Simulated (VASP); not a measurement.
# GaAs (F-43m) in VASP: settings compared

The runs below take GaAs through band structure, dielectric tensor, optical spectrum, with PBE, TB-mBJ.

Everything below comes from runs of VASP 6.6.1. Logs are shortened: lines on timing, memory, paths and dates and some standing lists are left out, and cuts for length are marked.

**Measured values to compare with.**

From “Evidence of valence band perturbations in GaAsN/GaAs(001): A combined variable-angle spectroscopic ellipsometry and modulated photoreflectance investigation”, 2008, arxiv:0805.2212, for a bulk crystal of GaAs at 300 K: band gap 1.412 ± 0.01 eV (direct).

A printed reference work, textbook reports, for a bulk crystal of GaAs at 300 K: high-frequency dielectric constant 10.89.

The results are compared with them further down.

## 1. The crystal as given

It takes space group F-43m (No. 216, cubic). The conventional cell has a = 5.663 Å, b = 5.663 Å, c = 5.663 Å, α = 90.00°, β = 90.00°, γ = 90.00°. Around Ga (site symmetry -43m) lie 4 As at 2.45 Å. As (site symmetry -43m) is surrounded by 4 Ga at 2.45 Å.

## 2. Band structure, PBE, spin-orbit coupling, no magnetisation

File INCAR:

```
PREC = Accurate ; ENCUT = 520
EDIFF = 1E-6 ; ISMEAR = 0
SIGMA = 0.03 ; LREAL = False
LASPH = True ; NELM = 80
ALGO = Normal ; ISIF = 2
LWAVE = False ; LCHARG = False
MAGMOM = 0 0 0 0 0 0 ; LORBIT = 11
LSORBIT = True ; GGA_COMPAT = False
GGA = PE ; NBANDS = 30
```

File KPOINTS:

```
regular mesh
0
Gamma
  6 6 6
```

File POSCAR:

```
GaAs                                    
1.0
    0.0000000000      2.8313993253      2.8313993253
    2.8313993253      0.0000000000      2.8313993253
    2.8313993253      2.8313993253      0.0000000000
  Ga              As            
     1     1
Direct
     0.0000000000000000    0.0000000000000000    0.0000000000000000
     0.2500000000000000    0.2500000000000000    0.2500000000000000
```

File KPOINTS_OPT:

```
explicit points
252
Reciprocal
 0.0000000000  0.0000000000  0.0000000000 1
 0.0357142857  0.0000000000  0.0357142857 1
 0.0714285714  0.0000000000  0.0714285714 1
 0.1071428571  0.0000000000  0.1071428571 1
 0.1428571429  0.0000000000  0.1428571429 1
 0.1785714286  0.0000000000  0.1785714286 1
[... 244 lines left out ...]
 0.5111346300  0.0222692700  0.5111346300 1
 0.4888653700 -0.0222692700  0.4888653700 1
```

Potentials or basis: VASP PAW PBE potentials, release 64 (Ga_d, As).

Run with:

```bash
$ cat potpaw_PBE.64/Ga_d/POTCAR potpaw_PBE.64/As/POTCAR > POTCAR
$ mpirun -np 1 vasp_ncl > vasp.out
```

OUTCAR:

```text
PREC = Accurate
   ENCUT = 520
   EDIFF = 1E-6
   ISMEAR = 0
   LREAL = False
   LASPH = True
   NELM = 80
   ISIF = 2
   LORBIT = 11
   LSORBIT = True
   GGA = PE

 ion  position               nearest neighbor table
   1  0.000  0.000  0.000-   2 2.45   2 2.45   2 2.45   2 2.45
   2  0.250  0.250  0.250-   1 2.45   1 2.45   1 2.45   1 2.45

  LATTYP: Found a face centered cubic cell.
 ALAT       =     5.6627986506

  Lattice vectors:

 A1 = (   0.0000000000,   2.8313993253,   2.8313993253)
 A2 = (   2.8313993253,   0.0000000000,   2.8313993253)
 A3 = (   2.8313993253,   2.8313993253,   0.0000000000)

Analysis of symmetry for initial positions (statically):
=====================================================================
 Subroutine PRICEL returns:
 Original cell was already a primitive cell.

 Routine SETGRP: Setting up the symmetry group for a
 face centered cubic supercell.

 Subroutine GETGRP returns: Found 24 space group operations
 (whereof 24 operations were pure point group operations)
 out of a pool of 48 trial point group operations.

The static configuration has the point symmetry T_d .

Analysis of symmetry for dynamics (positions and initial velocities):
=====================================================================
 Subroutine PRICEL returns:
 Original cell was already a primitive cell.

 Routine SETGRP: Setting up the symmetry group for a
 face centered cubic supercell.

 Subroutine GETGRP returns: Found 24 space group operations
 (whereof 24 operations were pure point group operations)
 out of a pool of 48 trial point group operations.

The dynamic configuration has the point symmetry T_d .

Analysis of structural, dynamic, and magnetic symmetry:
=====================================================================
 Subroutine PRICEL returns:
 Original cell was already a primitive cell.

 Routine SETGRP: Setting up the symmetry group for a
 face centered cubic supercell.

 Subroutine GETGRP returns: Found 24 space group operations
 (whereof 24 operations were pure point group operations)
 out of a pool of 48 trial point group operations.

The overall configuration has the point symmetry T_d .

 Subroutine INISYM returns: Found 24 space group operations
 (whereof 24 operations are pure point group operations),
 and found     1 'primitive' translations

----------------------------------------------------------------------------------------

                                     Primitive cell

  volume of cell :      45.3976

  direct lattice vectors                    reciprocal lattice vectors
     0.000000000  2.831399325  2.831399325    -0.176591128  0.176591128  0.176591128
     2.831399325  0.000000000  2.831399325     0.176591128 -0.176591128  0.176591128
     2.831399325  2.831399325  0.000000000     0.176591128  0.176591128 -0.176591128

  length of vectors
     4.004203326  4.004203326  4.004203326     0.305864805  0.305864805  0.305864805

  position of ions in fractional coordinates (direct lattice)
     0.000000000  0.000000000  0.000000000
     0.250000000  0.250000000  0.250000000

  ion indices of the primitive-cell ions
   primitive index   ion index
                 1           1
                 2           2

----------------------------------------------------------------------------------------

 KPOINTS: regular mesh

Automatic generation of k-mesh.
 Grid dimensions read from file:
 generate k-points for:    6    6    6

 Generating k-lattice:

  Cartesian coordinates                     Fractional coordinates (reciprocal lattice)
    -0.029431855  0.029431855  0.029431855     0.166666667  0.000000000  0.000000000
     0.029431855 -0.029431855  0.029431855     0.000000000  0.166666667  0.000000000
     0.029431855  0.029431855 -0.029431855     0.000000000  0.000000000  0.166666667

  Length of vectors
     0.050977468  0.050977468  0.050977468

  Shift w.r.t. Gamma in fractional coordinates (k-lattice)
     0.000000000  0.000000000  0.000000000

 Subroutine IBZKPT returns following result:
 ===========================================

 Found     22 irreducible k-points:

 Following reciprocal coordinates:
            Coordinates               Weight
  0.000000  0.000000  0.000000      1.000000
  0.166667  0.000000  0.000000      4.000000
 -0.166667  0.000000  0.000000      4.000000
  0.333333  0.000000  0.000000      4.000000
 -0.333333  0.000000  0.000000      4.000000
  0.500000  0.000000  0.000000      4.000000
[... 14 lines left out ...]
 -0.333333  0.333333  0.166667     24.000000
 -0.333333  0.500000  0.166667     12.000000
   k-points           NKPTS =     22   k-points in BZ     NKDIM =     22   number of bands    NBANDS=     30
   number of dos      NEDOS =    301   number of ions     NIONS =      2
   total plane-waves  NPLWV =  27000
   dimension x,y,z NGX =    30 NGY =   30 NGZ =   30
   dimension x,y,z NGXF=    60 NGYF=   60 NGZF=   60
   ions per type =               1   1
   NGX,Y,Z   is equivalent  to a cutoff of  12.46, 12.46, 12.46 a.u.
   NGXF,Y,Z  is equivalent  to a cutoff of  24.91, 24.91, 24.91 a.u.
 SYSTEM =  unknown system
   PREC   = accura    normal or accurate (medium, high low for compatibility)
   ISTART =      0    job   : 0-new  1-cont  2-samecut
   ICHARG =      2    charge: 1-file 2-atom 10-const
   ISPIN  =      1    spin polarized calculation?
   LNONCOLLINEAR =      T non collinear calculations
   LSORBIT =      T    spin-orbit coupling
   LASPH  =      T    aspherical Exc in radial PAW
   ENCUT  =  520.0 eV  38.22 Ry    6.18 a.u.   7.45  7.45  7.45*2*pi/ulx,y,z
   NELM   =     80;   NELMIN=  2; NELMDL= -5     # of ELM steps
   EDIFF  = 0.1E-05   stopping-criterion for ELM
   LREAL  =      F    real-space projection
   EDIFFG = 0.1E-04   stopping-criterion for IOM
   NSW    =      0    number of steps for IOM
   IBRION =     -1    ionic relax: 0-MD 1-quasi-New 2-CG
   NFREE  =      0    steps in history (QN), initial steepest desc. (CG)
   ISIF   =      2    stress and relaxation
   ISYM   =      2    0-nonsym 1-usesym 2-fastsym
   POTIM  = 0.5000    time-step for ionic-motion
   TEBEG  =    0.0;   TEEND  =   0.0 temperature during run
   PSTRESS=    0.0 pullay stress
   NELECT =      18.0000    total number of electrons
   NUPDOWN=      -1.0000    fix difference up-down
   EMIN   =  10.00;   EMAX   =-10.00  energy-range for DOS
   EFERMI =   0.00;   METHOD = LEGACY
   ISMEAR =     0;   SIGMA  =   0.03  broadening in eV -4-tet -1-fermi 0-gaus
   EFERMI_NEDOS =   21; number of points for ismear=-14 and -15
   IALGO  =     38    algorithm
   IMIX   =      4    mixing-type and parameters
     AMIX     =   0.40;   BMIX     =  1.00
     AMIX_MAG =   1.60;   BMIX_MAG =  1.00
  volume/ion in A,a.u.               =      22.70       153.18
  Fermi-wavevector in a.u.,A,eV,Ry     =   1.202692  2.272759 19.680404  1.446469
  Thomas-Fermi vector in A             =   2.338467
   LORBIT       =     11    0 simple, 1 ext, 2 COOP (PROOUT), +10 PAW based schemes
   GGA     = PE    functional components
   LHFCALC =     F    Hartree Fock is set to
   AEXX    =    0.0000 exact exchange contribution
   IVDW    =     0    specifies the selected vdW correction
   LEPSILON=     F    determine dielectric tensor
   LRPA    =     F    only Hartree local field effects (RPA)
 Gauss-broadening in eV      SIGMA  =   0.03
  energy-cutoff  :      520.00
  volume of cell :       45.40
 maximum number of plane-waves:      2486
 NGX is ok and might be reduce to    30
   NGX = 15   NGY = 15   NGZ = 15

 number of electron      17.9999991 magnetization      -0.0000000     -0.0000000     -0.0000000

 number of electron      17.9999991 magnetization       0.0000000      0.0000000      0.0000000

 number of electron      17.9999991 magnetization       0.0000000     -0.0000000     -0.0000000

 Free energy of the ion-electron system (eV)
  ---------------------------------------------------
  ext. energy  EPLUGINS =         0.00000000
  ---------------------------------------------------
  free energy    TOTEN  =        -8.24923107 eV

  energy without entropy =       -8.24923107  energy(sigma->0) =       -8.24923107

 E-fermi :   4.1399     XC(G=0):  -9.5615

 val. band max:        4.0037056001   @ k =   0.0000   0.0000   0.0000
 cond. band min:       4.3776803075   @ k =   0.0000   0.0000   0.0000
 fundamental gap:      0.3739747074
 Fermi energy:         4.1399143733

 k-point     1 :       0.0000    0.0000    0.0000
  band No.  band energies     occupation
      1     -11.1598      1.00000
      2     -11.1598      1.00000
      3     -11.1598      1.00000
      4     -11.1598      1.00000
      5     -10.7346      1.00000
      6     -10.7346      1.00000
[... 715 lines left out ...]
     29      16.0138      0.00000
     30      16.1238      0.00000

------------------------ aborting loop because EDIFF is reached ----------------------------------------

  FORCE on cell =-STRESS in cart. coord.  units (eV):
  Direction    XX          YY          ZZ          XY          YZ          ZX
  --------------------------------------------------------------------------------------
  -------------------------------------------------------------------------------------
  Total        0.8665385      0.8665385      0.8665385      0.0000000      0.0000000     -0.0000000
  in kB       30.5819440     30.5819440     30.5819440      0.0000000      0.0000000     -0.0000000
  external PRESSURE =      30.5819440 kB  Pullay stress =       0.0000000 kB

 VOLUME and BASIS-vectors are now :
 -----------------------------------------------------------------------------
  energy-cutoff  :      520.00
  volume of cell :       45.40
      direct lattice vectors                 reciprocal lattice vectors
     0.000000000  2.831399325  2.831399325    -0.176591128  0.176591128  0.176591128
     2.831399325  0.000000000  2.831399325     0.176591128 -0.176591128  0.176591128
     2.831399325  2.831399325  0.000000000     0.176591128  0.176591128 -0.176591128

 POSITION                                       TOTAL-FORCE (eV/Angst)
 -----------------------------------------------------------------------------------
      0.00000      0.00000      0.00000        -0.000000     -0.000000     -0.000000
      1.41570      1.41570      1.41570         0.000000      0.000000      0.000000
 -----------------------------------------------------------------------------------
    total drift:                               -0.000000     -0.000000     -0.000000

  FREE ENERGIE OF THE ION-ELECTRON SYSTEM (eV)
  ---------------------------------------------------
  free  energy   TOTEN  =        -8.2492310749 eV

  energy  without entropy=       -8.2492310749  energy(sigma->0) =       -8.24923107

 Spin-Orbit-Coupling matrix elements

 Ion:    1  E_soc:     -0.0118804
 l=   1
     0.0000000    -0.0011475    -0.0011475
    -0.0011475     0.0000000    -0.0011475
    -0.0011475    -0.0011475     0.0000000
 l=   2
     0.0000000    -0.0001662     0.0000000    -0.0001662    -0.0006664
    -0.0001662     0.0000000    -0.0004998    -0.0001662    -0.0001666
     0.0000000    -0.0004998     0.0000000    -0.0004998     0.0000000
    -0.0001662    -0.0001662    -0.0004998     0.0000000    -0.0001666
    -0.0006664    -0.0001666     0.0000000    -0.0001666     0.0000000
 l=   3
     0.0000000     0.0000000     0.0000000     0.0000000     0.0000000     0.0000000     0.0000000
     0.0000000     0.0000000     0.0000000     0.0000000     0.0000000     0.0000000     0.0000000
     0.0000000     0.0000000     0.0000000     0.0000000     0.0000000     0.0000000     0.0000000
     0.0000000     0.0000000     0.0000000     0.0000000     0.0000000     0.0000000     0.0000000
     0.0000000     0.0000000     0.0000000     0.0000000     0.0000000     0.0000000     0.0000000
     0.0000000     0.0000000     0.0000000     0.0000000     0.0000000     0.0000000     0.0000000
     0.0000000     0.0000000     0.0000000     0.0000000     0.0000000     0.0000000     0.0000000

 Ion:    2  E_soc:     -0.0239344
 l=   1
     0.0000000    -0.0039814    -0.0039814
    -0.0039814     0.0000000    -0.0039814
    -0.0039814    -0.0039814     0.0000000
 l=   2
     0.0000000    -0.0000039     0.0000000    -0.0000039    -0.0000038
    -0.0000039     0.0000000    -0.0000028    -0.0000039    -0.0000009
     0.0000000    -0.0000028     0.0000000    -0.0000028     0.0000000
    -0.0000039    -0.0000039    -0.0000028     0.0000000    -0.0000009
    -0.0000038    -0.0000009     0.0000000    -0.0000009     0.0000000
 l=   3
     0.0000000     0.0000000     0.0000000     0.0000000     0.0000000     0.0000000     0.0000000
     0.0000000     0.0000000     0.0000000     0.0000000     0.0000000     0.0000000     0.0000000
     0.0000000     0.0000000     0.0000000     0.0000000     0.0000000     0.0000000     0.0000000
     0.0000000     0.0000000     0.0000000     0.0000000     0.0000000     0.0000000     0.0000000
     0.0000000     0.0000000     0.0000000     0.0000000     0.0000000     0.0000000     0.0000000
     0.0000000     0.0000000     0.0000000     0.0000000     0.0000000     0.0000000     0.0000000
     0.0000000     0.0000000     0.0000000     0.0000000     0.0000000     0.0000000     0.0000000

 total charge

# of ion       s       p       d       tot
------------------------------------------
    1        0.878   0.800   9.994  11.671
    2        1.206   1.602   0.031   2.839
--------------------------------------------------
tot          2.084   2.401  10.025  14.510

 magnetization (x)

# of ion       s       p       d       tot
------------------------------------------
    1       -0.000   0.000   0.000   0.000
    2        0.000  -0.000   0.000  -0.000
--------------------------------------------------
tot         -0.000   0.000   0.000  -0.000

 magnetization (y)

# of ion       s       p       d       tot
------------------------------------------
    1        0.000   0.000   0.000   0.000
    2        0.000   0.000   0.000   0.000
--------------------------------------------------
tot          0.000   0.000   0.000   0.000

 magnetization (z)

# of ion       s       p       d       tot
------------------------------------------
    1       -0.000  -0.000   0.000  -0.000
    2       -0.000  -0.000  -0.000  -0.000
--------------------------------------------------
tot         -0.000  -0.000  -0.000  -0.000
```

Wall time 5.5 min (1 thread of Intel Xeon Platinum 8488C (Sapphire Rapids), shared host); peak memory 0.3 GiB.

What came out:

```
Free energy                                           : -8.2492 eV
Pressure                                              : 3.1 GPa
Valence electrons inside the program's atomic spheres : Ga 11.67; As 2.84
```

[end of part 1 of 2]
